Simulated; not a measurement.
Input, command and steps of a relaxation.

```yaml
crystal:
  lattice:
    - [4.0027823217, 2.311007451, 5.7108655382]
    - [-4.0027823217, 2.311007451, 5.7108655382]
    - [0.0, -4.6220149019, 5.7108655382]
  atoms:
    - { symbol: Na, position: [0.9656205527, 0.5343794473, 0.25] }
    - { symbol: Na, position: [0.25, 0.9656205527, 0.5343794473] }
    - { symbol: Na, position: [0.5343794473, 0.25, 0.9656205527] }
    - { symbol: Na, position: [0.0343794473, 0.4656205527, 0.75] }
    - { symbol: Na, position: [0.75, 0.0343794473, 0.4656205527] }
    - { symbol: Na, position: [0.4656205527, 0.75, 0.0343794473] }
    - { symbol: S, position: [0.1375552065, 0.1375552065, 0.1375552065] }
    - { symbol: S, position: [0.3624447935, 0.3624447935, 0.3624447935] }
    - { symbol: S, position: [0.8624447935, 0.8624447935, 0.8624447935] }
    - { symbol: S, position: [0.6375552065, 0.6375552065, 0.6375552065] }
    - { symbol: Au, position: [0.0, 0.0, 0.0] }
    - { symbol: Au, position: [0.5, 0.5, 0.5] }
basis:
  ecutwfc: 420
kpoints:
  mp_grid: { grid: [6, 6, 6] }
hamiltonian:
  xc: pbe
scf:
  occupations: { method: gaussian, width: 0.02 }
output:
  forces: true
  stress: true
  eigenvalues: true
relax:
  adjacent_minimum: "off"
  f_tol: 0.01
  max_steps: 30
  cell: { stress_tol: 0.1, fix: [volume] }
```

```bash
dft run input.yaml --threads 2 --pin off --max-ram 5120MiB --backend cpu --events-out ev --progress --plain --runs-dir out
```

The calculation used DFT PBE, scalar-relativistic, plane waves, PAW.

The volume is held at 1.1 times that of the relaxed cell.

Of 4 frames 3 are shown, positions in Å and forces in eV/Å; the SCF threshold varies from step to step. Steps run on the plane waves of an earlier cell, with a Pulay correction in the pressure. The basis is chosen afresh for the last frame, the zero of the energies, and at times for earlier ones too; energy and pressure step there, also at an unchanged geometry.

```xyz
12
Lattice="4.0028 2.3110 5.7109 -4.0028 2.3110 5.7109 0.0000 -4.6220 5.7109" Properties=species:S:1:pos:R:3:forces:R:3 pbc="T T T" step=1 free_energy_over_end_meV_per_atom=1.14 pressure_GPa=-2.43
Na    1.7262    2.3110    9.9940   -0.0081    0.0000    0.0000
Na   -2.8645    0.3394    9.9940    0.0040   -0.0070    0.0000
Na    1.1383   -2.6504    9.9940    0.0040    0.0070    0.0000
Na   -1.7262   -2.3110    7.1386    0.0081    0.0000    0.0000
Na    2.8645   -0.3394    7.1386   -0.0040    0.0070    0.0000
Na   -1.1383    2.6504    7.1386   -0.0040   -0.0070    0.0000
S     0.0000    0.0000    2.3567    0.0000    0.0000   -0.2667
S     0.0000    0.0000    6.2096    0.0000    0.0000    0.2667
S     0.0000    0.0000   14.7759    0.0000    0.0000    0.2667
S     0.0000    0.0000   10.9230    0.0000    0.0000   -0.2667
Au    0.0000    0.0000    0.0000    0.0000    0.0000    0.0000
Au    0.0000    0.0000    8.5663    0.0000    0.0000    0.0000
12
Lattice="4.0113 2.3159 5.6868 -4.0113 2.3159 5.6868 0.0000 -4.6318 5.6868" Properties=species:S:1:pos:R:3:forces:R:3 pbc="T T T" step=2 free_energy_over_end_meV_per_atom=0.01 pressure_GPa=-2.10
Na    1.7301    2.3159    9.9519   -0.0025    0.0000    0.0000
Na   -2.8707    0.3404    9.9519    0.0013   -0.0022    0.0000
Na    1.1406   -2.6563    9.9519    0.0013    0.0022    0.0000
Na   -1.7301   -2.3159    7.1085    0.0025    0.0000    0.0000
Na    2.8707   -0.3404    7.1085   -0.0013    0.0022    0.0000
Na   -1.1406    2.6563    7.1085   -0.0013   -0.0022    0.0000
S     0.0000    0.0000    2.3343    0.0000    0.0000   -0.0223
S     0.0000    0.0000    6.1959    0.0000    0.0000    0.0223
S     0.0000    0.0000   14.7261    0.0000    0.0000    0.0223
S     0.0000    0.0000   10.8644    0.0000    0.0000   -0.0223
Au    0.0000    0.0000    0.0000    0.0000    0.0000    0.0000
Au    0.0000    0.0000    8.5302    0.0000    0.0000    0.0000
12
Lattice="4.0136 2.3173 5.6800 -4.0136 2.3173 5.6800 0.0000 -4.6346 5.6800" Properties=species:S:1:pos:R:3:forces:R:3 pbc="T T T" step=4 free_energy_over_end_meV_per_atom=0.00 pressure_GPa=-2.06
Na    1.7292    2.3173    9.9400    0.0005    0.0000    0.0000
Na   -2.8714    0.3389    9.9400   -0.0002    0.0004    0.0000
Na    1.1422   -2.6562    9.9400   -0.0002   -0.0004    0.0000
Na   -1.7292   -2.3173    7.1000   -0.0005    0.0000    0.0000
Na    2.8714   -0.3389    7.1000    0.0002   -0.0004    0.0000
Na   -1.1422    2.6562    7.1000    0.0002    0.0004    0.0000
S     0.0000    0.0000    2.3320    0.0000    0.0000    0.0010
S     0.0000    0.0000    6.1881    0.0000    0.0000   -0.0010
S     0.0000    0.0000   14.7081    0.0000    0.0000   -0.0010
S     0.0000    0.0000   10.8520    0.0000    0.0000    0.0010
Au    0.0000    0.0000    0.0000    0.0000    0.0000    0.0000
Au    0.0000    0.0000    8.5200    0.0000    0.0000    0.0000
```

The run took 67 s on 2 threads of Arm Neoverse V2 (shared host), peak memory 0.89 GiB.

Spin–orbit coupling is left out, which can shift energies with elements as heavy as these.